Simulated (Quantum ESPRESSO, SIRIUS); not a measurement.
This is a calculation of TiAu for Quantum ESPRESSO 7.5. Atoms were shifted at random by some hundredths of an Å from the given cell, which wasn't relaxed again for these runs. 

File pw.in:

```
&CONTROL
  calculation = 'scf'
  prefix = 'pwscf'
  outdir = './tmp'
  pseudo_dir = './pseudo'
  tprnfor = .true.
  tstress = .true.
  disk_io = 'nowf'
/
&SYSTEM
  ibrav = 0
  nat = 2
  ntyp = 2
  ecutwfc = 45
  ecutrho = 360
  nbnd = 18
  occupations = 'smearing'
  smearing = 'fd'
  degauss = 0.00367493
/
&ELECTRONS
  conv_thr = 4d-10
  electron_maxstep = 120
  mixing_beta = 0.5
/
ATOMIC_SPECIES
Au   196.9666 au_pbesol_v1.uspp.F.UPF
Ti    47.8670 ti_pbesol_v1.4.uspp.F.UPF
CELL_PARAMETERS angstrom
   3.2540000000    0.0000000000    0.0000000000
   0.0000000000    3.2540000000    0.0000000000
   0.0000000000    0.0000000000    3.2540000000
ATOMIC_POSITIONS crystal
Au     0.0042540000   -0.0137810000    0.0073940000
Ti     0.5077300000    0.5028980000    0.5017560000
K_POINTS automatic
8 8 8 0 0 0
```

Potentials or basis: GBRV 1.5 PBEsol.

Launch:

```sh
$ OMP_NUM_THREADS=1 mpirun -n 2 pw.x -nk 2 -in pw.in > pw.out
```

Question: Set up the same calculation for SIRIUS 7.12.0. Potentials or basis there: PseudoDojo 0.4.1 PBEsol standard (scalar relativistic), cutoff 1152 eV.

Answer: As run (cutoffs and basis follow the program's own potentials, and thresholds, step limits or extra output files can differ):

Contents of sirius.json:

```json
{
  "control": {
    "processing_unit": "cpu",
    "verbosity": 2,
    "num_bands_to_print": 24,
    "print_forces": true,
    "print_stress": true
  },
  "parameters": {
    "electronic_structure_method": "pseudopotential",
    "xc_functionals": ["XC_GGA_X_PBE_SOL", "XC_GGA_C_PBE_SOL"],
    "gk_cutoff": 9.2,
    "pw_cutoff": 18.4,
    "ngridk": [8, 8, 8],
    "shiftk": [0, 0, 0],
    "smearing": "fermi_dirac",
    "smearing_width": 0.0018374661,
    "num_bands": 24,
    "num_mag_dims": 0,
    "num_dft_iter": 100,
    "energy_tol": 1e-08,
    "density_tol": 1e-06
  },
  "iterative_solver": {
    "type": "davidson",
    "min_tolerance": 1e-10
  },
  "mixer": {
    "type": "anderson",
    "beta": 0.7,
    "max_history": 8
  },
  "settings": {
    "tol_ne": 1e-10,
    "pseudo_grid_cutoff": 6.5
  },
  "unit_cell": {
    "lattice_vectors": [
      [6.149168809532, 0.0, 0.0],
      [0.0, 6.149168809532, 0.0],
      [0.0, 0.0, 6.149168809532]
    ],
    "atom_coordinate_units": "lattice",
    "atom_types": ["Au", "Ti"],
    "atom_files": {
      "Au": "Au.json",
      "Ti": "Ti.json"
    },
    "atoms": {
      "Au": [
        [0.004254, -0.013781, 0.007394]
      ],
      "Ti": [
        [0.50773, 0.502898, 0.501756]
      ]
    }
  }
}
```

Potentials or basis: PseudoDojo 0.4.1 PBEsol standard (scalar relativistic).

Launch:

```sh
$ upf_to_json Au.upf
$ upf_to_json Ti.upf
$ OMP_NUM_THREADS=1 sirius.scf --input=sirius.json --output=out.json --task=0
```

Both were run:

|  | Quantum ESPRESSO | SIRIUS |
| --- | --- | --- |
| Pressure | -5.1 GPa | -5.0 GPa |
| Largest force | 0.137 eV/Å | 0.135 eV/Å |

The potentials hold 23 and 31 valence electrons a cell.

Pressure is positive in compression.

Wall times with 2 atoms in the input: PBEsol single point in Quantum ESPRESSO, 1.8 min on 2 MPI ranks of Arm Neoverse N1. The hosts were shared with other jobs.
